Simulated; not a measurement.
**Several inputs for Cu3P with Cd replacing Cu**

Cell: a cell of Cu3P (space group P6_3cm) built from a refined structure from the COD, with all atoms left at the host's positions.

Space group P3 (No. 143); a = 6.9986, c = 7.1357 Å, γ = 120.00°.

```csv
site,Wyckoff,site symmetry,x,y,z
Cu1,3d,1,0.7194,0.0000,0.5765
Cu2,3d,1,0.7194,0.7194,0.0765
Cu7,3d,1,0.6239,0.0000,0.9246
Cu8,3d,1,0.6239,0.6239,0.4246
Cd,1b,3..,0.3333,0.6667,0.6998
Cu14,1c,3..,0.6667,0.3333,0.1998
Cu15,1c,3..,0.6667,0.3333,0.6998
Cu16,1b,3..,0.3333,0.6667,0.1998
Cu17,1a,3..,0.0000,0.0000,0.8213
Cu18,1a,3..,0.0000,0.0000,0.3213
P19,3d,1,0.6678,0.0000,0.2500
P20,3d,1,0.6678,0.6678,0.7500
```

One atom of each set is listed.

Reference run. Level of theory: DFT, PBE, plane waves and PAW, scalar-relativistic, 420 eV cutoff, Γ-centred 3×3×3 k-points, Fermi–Dirac smearing 0.01 eV, cell charge +1.

It gives V_zz (10²¹ V/m²) Cd 16.47 (η 0.00), Cu16 2.74 (η 0.00), P19 -0.81 (η 0.10), among others. Each of these runs changes the input as listed (caps on SCF iterations aside):

A. kpoints.mp_grid.grid: [3, 3, 3] → [2, 2, 2]
B. scf.initial_density.chi_scale: not typed → 0.3; scf.convergence.dr2_threshold: not typed → 1e-05

(1) Which of these changes matter for the gradients?

## Answers

(1) 

| run | Cd V_zz (η) | Cu16 V_zz (η) | P19 V_zz (η) | largest change of a gradient tensor, all atoms | note |
| --- | --- | --- | --- | --- | --- |
| A | 15.46 (0.00) | 1.54 (0.00) | -1.34 (0.15) | 1.20 | converged; mesh coarser than the reference's |
| B | 16.48 (0.00) | 2.74 (0.00) | -0.81 (0.10) | 0.00 | converged |

Run A moves them most, on Cu16 (V_zz from 2.74 to 1.54); against its own size the tensor moves most on P19 among sites above 0.3 (by 0.70, V_zz from -0.81 to -1.34).

On the reference run: The run isn't spin-polarised, and a state with spin may lie lower. The defect repeats with the cell of 24 atoms, so it feels its images: sites between two images don't show the values beside a lone defect, and zeros or small values of η there can come from the images' arrangement. Cu and P carry a gradient in the pure host already, so the values there aren't the defect's effect alone. A uniform background compensates the cell's charge. The defect cell has no gap above 0.1 eV on its mesh, so the values can hang on the smearing and the k-mesh. Without spin–orbit coupling (the program notes it for Cd) the gradients can shift by some per cent, and by up to a factor of two, as the program warns. The cell keeps the host's lattice, where the PBE pressure is 6 GPa (in a charged cell this depends on the convention for the mean potential). The neighbours have not yet relaxed around the defect (largest force 2.2 eV/Å), so a real crystal will differ.

Run times: 3 timed runs behind this (inputs of 24 atoms) needed 51 s to 3.1 min of wall time each, on one thread of Arm Neoverse V1. Launch command: `dft run input.yaml --threads 1 --pin off --max-ram 3072MiB --backend cpu --events-out ev --progress --plain --runs-dir out`. The machines were shared, and the program was a development build.
